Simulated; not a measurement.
# HfC: LAPW beside PAW

Aim: solve HfC at one geometry with LAPW, all electrons, PAW with frozen cores and all-electron PAW on datasets made for the crystal, and see where they agree.

Program: an electronic-structure code. Level of theory: DFT PBE, scalar-relativistic. These are calculated values, not measurements.

## (1) The structure to begin with

It takes space group Fm-3m (No. 225, cubic). Conventional cell: a = 4.650 Å, b = 4.650 Å, c = 4.650 Å, α = 90.00°, β = 90.00°, γ = 90.00°. Hf (site symmetry m-3m) is surrounded by 6 C at 2.33 Å. C (site symmetry m-3m) is surrounded by 6 Hf at 2.33 Å.

Coordinates:

```
CELL_PARAMETERS angstrom
0.00000 2.32500 2.32500
2.32500 0.00000 2.32500
2.32500 2.32500 0.00000
ATOMIC_POSITIONS crystal
Hf 0.50000 0.50000 0.50000
C 0.00000 0.00000 0.00000
```

Structure: COD 1539502, as refined from experiment and not relaxed.

Atoms are numbered in the order of the input: Hf1, C2.

## (2) LAPW, all electrons

input.yaml

```yaml
crystal:
  lattice:
    - [0.0, 2.325, 2.325]
    - [2.325, 0.0, 2.325]
    - [2.325, 2.325, 0.0]
  atoms:
    - { symbol: Hf, position: [0.5, 0.5, 0.5] }
    - { symbol: C, position: [0.0, 0.0, 0.0] }
kpoints:
  mp_grid: { grid: [15, 15, 15] }
  band_path:
    path:
      - [0.0, 0.0, 0.0]
      - [0.5, 0.0, 0.5]
      - [0.625, 0.25, 0.625]
      - [0.375, 0.375, 0.75]
      - [0.0, 0.0, 0.0]
      - [0.5, 0.5, 0.5]
      - [0.5, 0.25, 0.75]
      - [0.5, 0.0, 0.5]
    npoints: 14
scf:
  occupations: { method: fermi_dirac, width: 0.05 }
hamiltonian:
  xc: pbe
  pseudopotentials: { kind: all_electron, lapw: { basis_error: 0.001 } }
output:
  forces: true
  stress: true
  eigenvalues: true
  populations: true
  dos: { projected: true, de: 0.2, e_range: [-14, 8] }
```

Launch:

```
$ dft run input.yaml --threads 1 --pin off --max-ram 3072MiB --backend cpu --events-out ev --progress --plain --runs-dir out
```

## (3) PAW with frozen cores

Edit input.yaml of step 2 so:

```diff
@@ -25,3 +25,3 @@
   xc: pbe
-  pseudopotentials: { kind: all_electron, lapw: { basis_error: 0.001 } }
+  pseudopotentials: { kind: paw }
 output:
@@ -30,3 +30,9 @@
   eigenvalues: true
+  efg: { contact_densities: true }
   populations: true
+  bader: true
   dos: { projected: true, de: 0.2, e_range: [-14, 8] }
+  write_density: true
+  write_potential: true
+  elf: true
+  volumetric_format: npy
```

## (4) All-electron PAW on datasets made for the crystal

Edit input.yaml of step 3 so:

```diff
@@ -20,3 +20,3 @@
       - [0.5, 0.0, 0.5]
-    npoints: 14
+    npoints: 8
 scf:
@@ -25,3 +25,3 @@
   xc: pbe
-  pseudopotentials: { kind: paw }
+  pseudopotentials: { kind: all_electron, datasets: crystal }
 output:
@@ -31,8 +31 @@
   efg: { contact_densities: true }
-  populations: true
-  bader: true
-  dos: { projected: true, de: 0.2, e_range: [-14, 8] }
-  write_density: true
-  write_potential: true
-  elf: true
-  volumetric_format: npy
```

(Steps that only read results are left out.)

What does the calculation give? Wanted: pressure; gap; Bader charges; highest ELF.

As calculated:

```
           quantity                                           value
           pressure  LAPW 0.25, PAW 0.20, crystal datasets 0.25 GPa
         gap (LAPW)                                            none
Bader charges (PAW)                           Hf1 +1.96, C2 -1.96 e
  highest ELF (PAW)                             0.80, 0.80 Å from C
```

In words: The pressure is within half a GPa of zero, so the volume is close to equilibrium at this level. Bands cross the Fermi level: the crystal is a metal at this level. C 2p carries the largest share, 65 %, of the projected states within 0.3 eV of the Fermi level. The projection holds only the free atom's occupied shells (Hf 6s, Hf 5p, Hf 5d, C 2s, C 2p in this range). PAW lies -0.05 GPa from LAPW in pressure. LAPW took about 2.5 times as long as PAW (44 s against 17 s, on a shared host and with the outputs that each input asks for). Spin-orbit coupling is left out, though the cell holds Hf; in elements this heavy it can shift bands and gaps by tenths of an eV.

**Sources of the measured values.**

Hafnium carbide has the rock-salt structure ($Fm\bar{3}m$), with carbon in the octahedral holes of a face-centred cubic hafnium lattice and strong Hf–C bonds of mixed covalent, ionic and metallic character. The phase tolerates many carbon vacancies and its properties shift with carbon content, so the compiled values below are not fine tests of a calculation on stoichiometric HfC.

Reference works give the cubic cell edge as $4.638$ Å [7] and $4.64$ Å [9]; a third prints $4.641$ under the unit kX [8], though the number fits ångströms. At room temperature, zero-point motion and thermal expansion together enlarge the cell by roughly 0.1–0.2% over a static lattice, which is more than these values differ among themselves. The compiled X-ray density is $12.67$ g/cm³ [12], and a handbook gives $12.7$ g/cm³ [11]. An older handbook figure of $12.2$ g/cm³ [10] is too low for the ideal crystal with this cell.

The stiffness of the Hf–C network shows in the elastic modulus, measured by nanoindentation on a hot-pressed polycrystal at room temperature as $428 \pm 32$ GPa [1]. Compiled moduli are $433$ GPa [3] and $464$ GPa [2], the latter for hard-coating material, with a Poisson ratio of $0.18$ [2]. The first lies within the measured uncertainty and the second just above it.

Compiled mean linear expansion coefficients are $6.59 \times 10^{-6}$ K⁻¹ over 0–1200 °C [13] and $6.6 \times 10^{-6}$ K⁻¹ over 20–1500 °C [14]. An older value of $5.60 \times 10^{-6}$ K⁻¹ over 20–1000 °C [9] is low beside later measurements.

For the enthalpy of formation from the elements, compilations give $-230.1$ kJ/mol [4], $-251.04$ kJ/mol at 298 K [6] and $-60.1$ kcal/mol at 298.15 K [5]. The last two nearly coincide once converted, but both may be too negative.

In X-ray photoemission from an oxygen-deficient hafnium oxide film annealed in vacuum, a C 1s component at $282$ eV is attributed to Hf–C bonds, supported by new Hf 4f doublets [15]. It belongs to a carbide surface layer, not to bulk HfC.

Sources

[1] "High-entropy high-hardness metal carbides discovered by entropy descriptors" (2018, arXiv:1811.07730)
[2] a printed reference work, on hard coating materials and their mechanical thermal properties
[3] a printed reference work, on properties of hard compounds for cemented carbide tools
[4] a printed reference work, on thermochemical data of elements and inorganic compounds
[5] a printed reference work, on standard thermochemical properties of inorganic compounds
[6] a printed reference work, on heats of formation of ceramic compounds
[7] a printed reference work, on crystal data of ultrahigh-temperature ceramics and nitrides
[8] a printed reference work, on carbide, nitride and boride phases in superalloys
[9] a printed reference work, on properties of boride, silicide and carbide ceramics
[10] a printed reference work, on composition and properties of non-oxide ceramics
[11] a printed reference work, on thermal and electrical properties of inorganic compounds
[12] a printed reference work, on densities of metal borides and carbides
[13] a printed reference work, on physical properties of refractory transition metal compounds
[14] a printed reference work, on ultra-high temperature boride and carbide ceramics properties
[15] "Hafnium carbide formation in oxygen deficient hafnium oxide thin films" (2016, arXiv:1606.08227)

Hardware used for the timed runs behind this: one thread of Arm Neoverse V1. The machines were shared with other jobs. The program was a development build.
